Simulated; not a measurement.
Crystal: MnPd.

```
Pd Mn
1.0
     3.11013    0.00000    0.00000
     0.00000    3.11013    0.00000
     0.00000    0.00000    3.11013
Pd Mn
1 1
Direct
  0.50000 0.50000 0.50000
  0.00000 0.00000 0.00000
```

The cell comes from a database or a generator and needn't be the stable form of this composition.

Base run:

- Program: an electronic-structure code
- Functional: LDA
- Potentials or basis: all-electron LAPW, scalar-relativistic
- Cutoff: 266 eV (chosen from the basis error)
- Basis error allowed: 0.001 eV/atom
- k mesh: 9 × 9 × 9
- Occupations: fermi-dirac, width 0.05 eV
- Spin: collinear spin, ferromagnetic start
- Starting moments: [0.0, 4.0] μB

Its results: pressure -11.9 GPa; net moment 4.31 μB per cell; site moments Pd +0.35; Mn +3.88 μB.

**Question.** The run is repeated on the same cell with these changes: functional from LDA to PBE. What comes out?

**Answer.** Pressure 1.1 GPa; net moment 4.36 μB per cell; site moments Pd +0.33; Mn +3.97 μB.

PBE binds less tightly than LDA, so the same cell stands under more pressure.

Wall-clock times with 2 atoms in the input: LDA band structure, 21 s; PBE band structure, 22 s. They ran on 2 threads of Arm Neoverse V1. Each time covers all that its run computed. The hosts were shared, and the program was a development build.
